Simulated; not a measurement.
Wanted: the native input for a run.

```
Task                : single point
Functional          : PBE
Potentials or basis : built-in PAW
Cutoff              : 420 eV (not typed: the program's choice for these potentials)
k mesh              : 8 × 8 × 8
Occupations         : fermi-dirac, width 0.05 eV
Spin                : collinear spin, ferrimagnetic start
Starting moments    : [4.0, -2.0, 4.0, 0.0] μB
```

Mn3Si:

```
CELL_PARAMETERS angstrom
0.00000 2.86100 2.86100
2.86100 0.00000 2.86100
2.86100 2.86100 0.00000
ATOMIC_POSITIONS crystal
Mn 0.75000 0.75000 0.75000
Mn 0.25000 0.25000 0.25000
Mn 0.50000 0.50000 0.50000
Si 0.00000 0.00000 0.00000
```

The input as run:

input.yaml

```yaml
crystal:
  lattice:
    - [0.0, 2.861, 2.861]
    - [2.861, 0.0, 2.861]
    - [2.861, 2.861, 0.0]
  atoms:
    - { symbol: Mn, position: [0.75, 0.75, 0.75], spin: 4.0 }
    - { symbol: Mn, position: [0.25, 0.25, 0.25], spin: -2.0 }
    - { symbol: Mn, position: [0.5, 0.5, 0.5], spin: 4.0 }
    - { symbol: Si, position: [0.0, 0.0, 0.0] }
hamiltonian:
  xc: pbe
  pseudopotentials: { kind: paw }
magnetization:
  spin_polarized: true
kpoints:
  mp_grid: { grid: [8, 8, 8] }
scf:
  occupations: { method: fermi_dirac, width: 0.05 }
output:
  forces: true
  stress: true
  eigenvalues: true
```

Potentials or basis: built-in PAW.

The run is started by

```console
$ dft run input.yaml --threads 2 --pin off --max-ram 5632MiB --backend cpu --events-out ev --progress --plain --runs-dir out
```

It gave:

```json
{"Pressure": "-8.1 GPa", "Band gap on the k mesh": "none (metal or under the smearing width)", "Net moment": "1.01 μB per cell", "Absolute moment": "4.57 μB per cell", "Site moments": "Mn -0.84, +2.59; Si +0.04 μB"}
```

Caveat: the starting moments weren't kept.

It took 13 s on 2 threads of Arm Neoverse V1, with other jobs on the host, peak memory 0.44 GiB.
